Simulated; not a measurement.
Runs of the program on EuCd2P2. The structure is trigonal, space group P-3m1 (No. 164). The conventional cell has a = 4.340 Å, b = 4.340 Å, c = 7.133 Å, α = 90.00°, β = 90.00°, γ = 120.00°. Eu (site symmetry -3m) has 6 P at 3.06 Å as nearest neighbours. Cd (site symmetry 3m) has 4 P at 2.64 to 2.79 Å as nearest neighbours. Around P (site symmetry 3m) lie 4 Cd at 2.64 to 2.79 Å. The cell is a database's computed one.

```tsv
cell	target pressure (GPa)	gap on the mesh (eV)	pressure (GPa)	moment (μB)	largest force (eV/Å)
relaxed to 10 GPa	10	none	10.0	7.00	-
relaxed to 20 GPa	20	none	20.0	7.00	-
relaxed to 5 GPa	5	none	5.0	7.00	-
relaxed	0	(a)	0.0	7.00	-
relaxed to 2 GPa	2	0.07	2.0	7.00	0.01
relaxed to 30 GPa	30	none	30.0	7.00	0.01
```

Alike in all rows: task relaxation of cell and atoms; level r2SCAN; potentials or basis built-in PAW; spin collinear, ferromagnetic start; k mesh 7 × 7 × 4; cutoff (eV) 500; smearing fermi-dirac 0.05 eV.

Estimate the missing entries.

(a) 0.05.

Caveats: the magnetic or orbital state may not be the lowest; the plane-wave basis is chosen anew once the cell has moved, so the energies of steps on either side of that aren't comparable; spin-orbit coupling is left out, which moves the levels of the heavy elements; a cell with one magnetic atom can't hold antiferromagnetic order, which such compounds often take; without U or exact exchange the f levels are misplaced, which can close gaps and shift moments and volumes; the PAW data sets come from PBE, with cores solved anew for the run's functional, which leaves a small shift of forces and pressure.

A k mesh can miss the band edges, and the runs leave out spin-orbit coupling on Cd, Eu.

A gap of «none» marks a metal or a gap under the smearing width.

Cost: 6 timed runs behind this (r2SCAN cell relaxation; inputs of 5 atoms) took 2.1 to 4 min of wall time each (median 3.5 min), on 2 threads of Arm Neoverse V1. Launch command: `dft run input.yaml --threads 2 --pin off --max-ram 5632MiB --backend cpu --events-out ev --progress --plain --runs-dir out`. The hosts were shared, and the program was a development build.
